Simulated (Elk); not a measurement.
Sb: equation of state with PBEsol

Crystal: Sb.

```
CELL_PARAMETERS angstrom
3.16000 0.00000 0.00000
0.00000 3.16000 0.00000
0.00000 0.00000 3.16000
ATOMIC_POSITIONS crystal
Sb 0.00000 0.00000 0.00000
```

This isn't the form of Sb at room conditions, which is rhombohedral.

```json
{
  "Program": "Elk 11.2.3 (patched build)",
  "Task": "equation of state",
  "Functional": "PBEsol",
  "Potentials or basis": "APW+lo converged",
  "rgkmax": "10",
  "k mesh": "8 × 8 × 8",
  "Occupations": "fermi-dirac, width 0.05 eV",
  "Spin": "no spin polarisation",
  "Muffin-tin radii": "Sb 2.6 bohr",
  "gmaxvr": "20",
  "lmaxapw": "10",
  "lmaxo": "8",
  "nrmtscf": "1.5",
  "nxlo": "2",
  "lorbcnd": "yes",
  "nempty": "8",
  "epspot": "1e-06",
  "epsengy": "1e-05",
  "maxscl": "120",
  "tforce": "yes"
}
```

```
Equilibrium volume : 28.90 Å³/atom (rough: see the caveat)
Bulk modulus       : 65 GPa (rough)
```

Energy against volume, from the lowest point:
```tsv
volume (Å³/atom)	energy (meV/atom)
29.661	0.00
30.292	8.60
30.923	21.44
31.554	37.97
32.186	57.91
32.817	80.72
33.448	106.08
```

All runs of the series together: 73 s on 2 threads of Arm Neoverse V2 (shared host).

Caveat: the minimum lies near or beyond the end of the volumes run. The run has no spin-orbit coupling, so splittings on Sb are missing.
